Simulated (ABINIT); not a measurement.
Input of an ABINIT 10.8.3 (patched build) run:

File run.abi:

```
ndtset 7
getwfk -1
scalecart1 3*0.9795861087
scalecart2 3*0.9864848297
scalecart3 3*0.9932883884
scalecart4 3*1.0000000000
scalecart5 3*1.0066227096
scalecart6 3*1.0131594038
scalecart7 3*1.0196128224

pp_dirpath "./"
pseudos "Nb.upf, C.upf"

acell 3.1601309158 3.1601309158 3.1601309158 Angstrom
rprim
     0.0000000000     0.7071067812     0.7071067812
     0.7071067812     0.0000000000     0.7071067812
     0.7071067812     0.7071067812     0.0000000000
ntypat 2
znucl 41 6
natom 2
typat 1 2
xred
     0.0000000000     0.0000000000     0.0000000000
     0.5000000000     0.5000000000     0.5000000000

ecut 1115.666836 eV

kptopt 1
ngkpt 10 10 10
nshiftk 1
shiftk 0.0 0.0 0.0

ixc 11

nband 13
occopt 3
tsmear 0.00183747

nstep 100
tolvrs 1.0e-10

iomode 3
prtwf 1
prtden 0
prteig 0
prtebands 0
```

Potentials or basis: PseudoDojo NC SR PBE v0.4.1 standard.

The run is started by

```console
$ abinit run.abi > log 2>&1
```

(1) Predict the bulk modulus.

(2) What does it give for the pressure derivative of the bulk modulus?

(3) Estimate the equilibrium volume.

## Answers

(1) 300 GPa.

(2) 4.2.

(3) 11.28 Å³/atom.

Caveat: pressures at fixed basis lie under the slope of the energies.

The PBE equation of state behind this (2 atoms in its input) needed 3.3 min of wall time on one thread of Arm Neoverse V1. The host was shared with other jobs.
